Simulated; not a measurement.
**Deforming CaPd**

```xyz
2
Lattice="3.5057 0.0000 0.0000 0.0000 3.5057 0.0000 0.0000 0.0000 3.5057" Properties=species:S:1:pos:R:3 pbc="T T T"
Ca    0.0000    0.0000    0.0000
Pd    1.7528    1.7528    1.7528
```

Atoms are numbered in the order listed.

The cell is the one relaxed in the Materials Project (mp-213), not relaxed further here; entries there can be hypothetical.

Spin polarisation is left out, and whether a magnetic state lies lower isn't shown here.

The calculation used DFT, PBEsol, all-electron LAPW, scalar-relativistic.

Numerical set-up: a Γ-centred 12×12×12 k mesh, Fermi–Dirac smearing of 0.05 eV, basis error target 0.25 meV/atom, no spin polarisation.

The unchanged cell is at -1.93 GPa.

In a metal, stresses and small energies carry noise from the k mesh.

x, y and z are the Cartesian axes of the cell as listed; fractional coordinates follow a strain, and an engineering shear is twice the off-diagonal strain component.

With xy engineering shear strain of +1 %: energy change under 1 meV/atom; stress change (xx, yy, zz, yz, xz, xy) 0.00, 0.00, 0.01, 0.00, 0.00, -0.28 GPa, compression positive.

Q: With this change (atom 1 (Ca) moved by (0.0462, 0.0462, 0.0462) Å), what becomes of the energy and stress and forces?

A: Energy change +4 meV/atom; stress change (xx, yy, zz, yz, xz, xy) 0.10, 0.10, 0.10, 0.05, 0.05, 0.05 GPa, compression positive; change of the force on Ca1 (-0.114, -0.114, -0.114) eV/Å.

Q: What force constant does this one finite step give for Ca1 along its displacement (all its periodic images move with it)?

A: k = −ΔF·u/|u|² = 2.46 eV/Å², so the force pulls the atom back.

Cost: 3 timed runs behind this (inputs of 2 atoms) took 30 to 74 s of wall time each, on one thread of Arm Neoverse V1 (where recorded). Some hosts were shared with other jobs. The program was a development build.
